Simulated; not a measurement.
**C with Al replacing C — gradients around a point defect**

Defect: Al replacing C, cell charge -1, 36 atoms; a supercell of C (space group P6_3mc) built from a COD entry, with the ions relaxed around the defect (PBE).

Space group P3m1 (No. 156); a = 7.4100, c = 6.7900 Å, γ = 120.00°.

| site | Wyckoff | site symmetry | x | y | z |
| --- | --- | --- | --- | --- | --- |
| C1 | 3d | .m. | 0.8774 | 0.7549 | 0.0309 |
| C3 | 3d | .m. | 0.8888 | 0.4444 | 0.9634 |
| C4 | 3d | .m. | 0.2224 | 0.7776 | 0.9921 |
| C10 | 3d | .m. | 0.8885 | 0.7769 | 0.5090 |
| C12 | 3d | .m. | 0.8888 | 0.4444 | 0.5017 |
| C13 | 3d | .m. | 0.2226 | 0.7774 | 0.5023 |
| Al | 1a | 3m. | 0.0000 | 0.0000 | 0.1732 |
| C20 | 6e | 1 | 0.9980 | 0.3354 | 0.9891 |
| C24 | 1b | 3m. | 0.3333 | 0.6667 | 0.9860 |
| C26 | 1c | 3m. | 0.6667 | 0.3333 | 0.9610 |
| C28 | 3d | .m. | 0.1115 | 0.8885 | 0.5081 |
| C30 | 3d | .m. | 0.1111 | 0.5556 | 0.5013 |
| C32 | 3d | .m. | 0.4450 | 0.2225 | 0.5028 |

One atom of each set is listed.

Method: Kohn–Sham DFT, PBE, plane waves and PAW, scalar-relativistic, 420 eV cutoff, Γ-centred 3×3×3 k-points, Fermi–Dirac smearing 0.01 eV, cell charge -1.

Conventions: |V_zz| ≥ |V_yy| ≥ |V_xx|, η = (V_xx − V_yy)/V_zz, C_Q = eQV_zz/h.

Moments used: Q(27Al) = 146.6 mb. A dash for C_Q marks nuclei without such a moment.

Task: List the sites by distance from the defect with their parameters.

Result: The run is not spin-polarised.

```csv
site,atoms alike,distance (Å),to the next image (Å),V_zz (10²¹ V/m²),η,C_Q (MHz)
Al,1,0.00,6.79,7.94,0.00,28.2
C1,3,1.85,6.03,-4.07,0.99,–
C28,3,2.69,4.74,1.82,0.12,–
C10,3,2.69,4.73,2.13,0.12,–
C20,6,2.79,5.07,2.55,0.37,–
C4,3,3.11,5.29,1.48,0.15,–
C13,3,3.63,5.38,2.03,0.11,–
C32,3,3.63,5.37,1.69,0.11,–
C3,3,4.03,4.03,2.59,0.13,–
C26,1,4.51,4.51,1.59,0.00,–
```

The nearest sites are listed, then the nearest (where missing) and the farthest of each element: 10 of 13 sites, with |V_zz| up to 2.60 on the others.

In the pure host the sites of C aren't cubic and carry a gradient already, which isn't given here, so their values aren't the defect's effect alone.

The impurity has 3 C at 1.85 Å; also 12 C at 2.69–2.79 Å. It stands 1.1 Å off the host's site.

The defect repeats with the cell of 36 atoms, so it feels its images. C3 and C26 lie about as near to a second image as to the first, so V_zz and η there (zeros too) aren't those beside a lone defect. The relaxation keeps the site symmetry 3m of the start, so the impurity can move only along its axis; a start off the site could end lower. A uniform background compensates the cell's charge. Where η is near 1 the sign of V_zz means little.

Time and hardware: the run behind this (36 atoms in its input) took 4.2 min of wall time on one thread of Arm Neoverse V2. Command: `dft run input.yaml --threads 1 --pin off --max-ram 2560MiB --backend cpu --events-out ev --progress --plain --runs-dir out`. The machine was shared, and the program was a development build.
